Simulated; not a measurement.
**InTe: do energies and stresses tell the same story?**

Theory: DFT PBE, scalar-relativistic, plane waves, PAW.

Plane waves to 420 eV, a k mesh through Γ of 12×12×12 on the computed 2-atom cell and Gaussian smearing (0.10 eV); no spin polarisation.

Relaxed cell: Fm-3m, a = 6.285 Å, b = 6.285 Å, c = 6.285 Å, α = 90.00°, β = 90.00°, γ = 90.00°, 2 atoms in the primitive cell. Whether it is the stable form of this composition wasn't checked.

Energies at zero smearing and pressures from the stress tensor, at volumes with shape and atoms relaxed:
```csv
V (Å³/atom),E − E(first) (meV/atom),P (GPa)
27.312,0.00,7.02
28.243,-34.09,4.78
29.174,-56.13,2.89
30.106,-68.16,1.33
31.037,-71.86,0.03
31.968,-68.64,-1.05
32.899,-59.72,-1.95
34.140,-40.61,-2.92
```

Check P = −dE/dV between neighbouring volumes, and get the bulk modulus from the pressures alone.

With 1 eV/Å³ = 160.2 GPa:
| middle V (Å³/atom) | −ΔE/ΔV (GPa) | mean P (GPa) |
| --- | --- | --- |
| 27.778 | 5.866 | 5.899 |
| 28.709 | 3.793 | 3.834 |
| 29.640 | 2.070 | 2.111 |
| 30.571 | 0.636 | 0.677 |
| 31.502 | -0.555 | -0.515 |
| 32.433 | -1.534 | -1.504 |
| 33.520 | -2.466 | -2.439 |

The two differ by 0.04 GPa at most. The mean of two end pressures misses the average over a step by about ΔV² P″/12, up to 0.03 GPa here; with that taken off 0.02 GPa remains. Around V = 31.037 Å³/atom, the two neighbours give B = −V ΔP/ΔV = 31.037 × 2.38 / 1.862 = 39.7 GPa, against B0 = 39.4 GPa from the Birch–Murnaghan fit of the energies.

Wall times with 2 atoms in the input, where recorded: PBE single point (8 runs), 3.5 to 22 s each on one thread (processor not recorded); PBE cell relaxation, 16 s on one thread of Arm Neoverse V2. Launch command: `dft run input.yaml --threads 1 --pin off --max-ram 2560MiB --backend cpu --events-out ev --progress --plain --runs-dir out`. The times give a sense of scale, and aren't a controlled comparison. Some hosts were shared, so the times are rough. The program was a development build.
